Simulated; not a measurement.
Runs of the program on EuFe2As2. Symmetry: Fmmm, No. 69, orthorhombic system. The conventional cell has a = 5.498 Å, b = 5.555 Å, c = 12.059 Å, α = 90.00°, β = 90.00°, γ = 90.00°. Around Eu (site symmetry mmm) lie 8 As at 3.21 to 3.23 Å and 8 Fe at 3.59 Å. Around As (site symmetry mm2) lie 4 Fe at 2.38 Å. Fe (site symmetry 222) is surrounded by 4 As at 2.38 Å.

```tsv
task	level	cell	points for each segment of the path	gap on the mesh (eV)	pressure (GPa)	moment (μB)	relaxed volume (Å³/atom)
relaxation of cell and atoms	BLYP+D4	relaxed	-	-	0.0	(a)	17.02
band structure	revPBE	as given	14	none	1.2	11.06	-
relaxation of cell and atoms	PBEsol	relaxed	-	-	0.0	6.79	(b)
relaxation of cell and atoms	RPBE	relaxed	-	none	0.0	11.87	(c)
```

Alike in all rows: potentials or basis built-in PAW; spin collinear, ferromagnetic start; k mesh 7 × 7 × 7; cutoff (eV) 420; smearing fermi-dirac 0.05 eV.

**Question.** Estimate the missing entries.

**Answer.** (a) 6.78; (b) 16.02; (c) 18.72.

Caveats: spin-orbit coupling is left out, which moves the levels of the heavy elements; without U or exact exchange the f levels are misplaced, which can close gaps and shift moments and volumes; only a ferromagnetic start was run, and an antiferromagnetic order may lie lower in energy; the PAW data sets come from PBE, with cores solved anew for the run's functional, which leaves a small shift of forces and pressure; the plane-wave basis is chosen anew once the cell has moved, so the energies of steps on either side of that aren't comparable (some runs); the volume moved by -13 % from the deposited cell, more than functionals usually miss (some runs).

A k mesh can miss the band edges, and the runs leave out spin-orbit coupling on As, Eu.

A gap of «none» marks a metal or a gap under the smearing width.

Runs at the PBE level aren't shown here.

Wall time of the runs with 5 atoms in the input: revPBE band structure, 32 s; RPBE cell relaxation, 94 s; BLYP+D4 cell relaxation, 2.4 min; PBEsol cell relaxation, 4.4 min. They ran on 2 threads of various AMD EPYC and Intel Xeon processors. Launch command: `dft run input.yaml --threads 2 --pin off --max-ram 5632MiB --backend cpu --events-out ev --progress --plain --runs-dir out`. Each time covers all that its run computed. The hosts were shared, so the times are rough. The program was a development build.
